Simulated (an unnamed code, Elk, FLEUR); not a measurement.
**AgAu: programs and potentials compared**

```
CELL_PARAMETERS angstrom
2.93517 0.00000 0.00000
-1.46758 2.54193 0.00000
0.00000 0.00000 4.69691
ATOMIC_POSITIONS crystal
Au 0.66667 0.33333 0.00000
Ag 0.00000 0.00000 0.50000
```

The cell comes from a database or a generator and needn't be the stable form of this composition.

Alike in all runs: task band structure; functional LDA; k mesh 10 × 10 × 6; occupations fermi-dirac, width 0.05 eV; no spin polarisation; no spin-orbit coupling. LDA stands for any of its common fits.

```csv
program and potentials,plane-wave cutoff (eV),notes,band gap (eV)
"FLEUR, all-electron, FLAPW",-,-,no gap
"Elk, all-electron APW+lo",-,-,no gap
"unnamed code, all-electron LAPW, scalar-relativistic",-,-,no gap
```

None finds a gap.

Differences between rows come from potentials, basis sets and numerical settings, since the functional is the same but for its coding. Runs on potential files found faulty are left out.

All three all-electron calculations make this ordered AgAu cell metallic, as expected for a compound of two noble metals. Each atom brings a filled d shell and one valence s electron. The cell therefore holds an even number of electrons, and counting alone would not forbid a gap. What prevents one is the width of the s-p bands, which overlap in energy and leave states at the Fermi level, while the d bands lie mostly below it.

Gold is the more electronegative partner, largely because relativity stabilises its 6s shell, so some charge probably shifts towards it from silver. Between two such similar metals this polarises the bonding without separating filled from empty bands, as it does in the salt-like compound of gold with caesium.

The agreement supports metallic character for this structure, but it is a lenient test of the codes: the d-band positions could differ noticeably between them and the verdict would still be the same.

Wall times with 2 atoms in the input: LDA band structure in the unnamed code, 64 s on one thread of Intel Xeon at 2.7 GHz. The times give a sense of scale. The hosts were shared, so the times are rough. The unnamed code was a development build.
